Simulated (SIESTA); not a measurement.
Crystal: Na2Te.

```
Te Na
1.0
     0.00000    3.65700    3.65700
     3.65700    0.00000    3.65700
     3.65700    3.65700    0.00000
Te Na
1 2
Direct
  0.00000 0.00000 0.00000
  0.75000 0.75000 0.75000
  0.25000 0.25000 0.25000
```

Base run:

- Program: SIESTA 5.4.2
- Functional: PBEsol
- Potentials or basis: PseudoDojo 0.4 standard (PBEsol files)
- Basis: DZP (energy shift 0.003 Ry; two zetas on semicore shells)
- Grid cutoff: 800 Ry
- Energy shift: 0.003 Ry
- k mesh: 6 × 6 × 6
- Occupations: fermi-dirac, width 0.05 eV
- Spin: no spin polarisation

Its results: band gap on the k mesh 2.01 eV, direct; pressure -0.2 GPa.

Question: The run is repeated on the same cell with these changes: functional from PBEsol to LDA; potentials or basis from PseudoDojo 0.4 standard (PBEsol files) to PseudoDojo 0.4 standard (LDA files). What comes out?

Answer: Band gap on the k mesh 1.90 eV, direct; pressure -1.3 GPa.

Caveats: spin-orbit coupling is left out, which moves the levels of the heavy elements; the basis of atomic orbitals isn't converged, which shifts pressures, moduli and gaps.

Wall-clock times with 3 atoms in the input: LDA band structure, 32 s; PBEsol band structure, 37 s. They ran on one thread of Arm Neoverse V1. Launch command of the longer: `siesta < Na2Te.fdf > Na2Te.out 2>&1`. The times give a sense of scale, and aren't a controlled comparison. The hosts were shared, so the times are rough.
